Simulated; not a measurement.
## How the vibrations of Pt change with volume

Level of theory: DFT PBE, scalar-relativistic, plane waves, PAW. Cutoff 420 eV, 18×18×10 k-points (Γ-centred), Fermi-Dirac smearing of 0.15 eV. No spin polarisation. Phonons by linear response, acoustic sum rule imposed.

The cell, relaxed at this level:
```
Pt
1.0
     2.77437    0.00000    0.00000
    -1.38718    2.40267    0.00000
     0.00000    0.00000    4.73882
Pt
2
Direct
  0.66667 0.33333 0.75000
  0.33333 0.66667 0.25000
```

In a metal, frequencies depend on the k mesh and the smearing, soft modes most. Spin–orbit coupling is left out, which can shift energies with elements as heavy as these.

Cells at 0.98 and 1.02 times the equilibrium volume were relaxed in shape and atoms as far as symmetry leaves them free; γ = −d ln ν / d ln V, modes matched by rank.

Q: Give the optical frequencies at Γ (cm⁻¹) at the three volumes and the mode Grüneisen parameters.

A:
| 0.98 V | V | 1.02 V | γ | degeneracy |
| --- | --- | --- | --- | --- |
| 36 | 32 | 27 | 7.07 | 2 |
| 178 | 167 | 157 | 3.12 | 1 |

Q: What pressures hold the two strained cells, and what bulk modulus follows?

A: 5.09 GPa at 0.98 V and -4.47 GPa at 1.02 V, so B = −dP/d ln V ≈ 239 GPa.

This form isn't the element's structure at ambient conditions.

Cost: 6 runs of about 6.2 core-minutes in all, on Arm Neoverse V1 (shared hosts).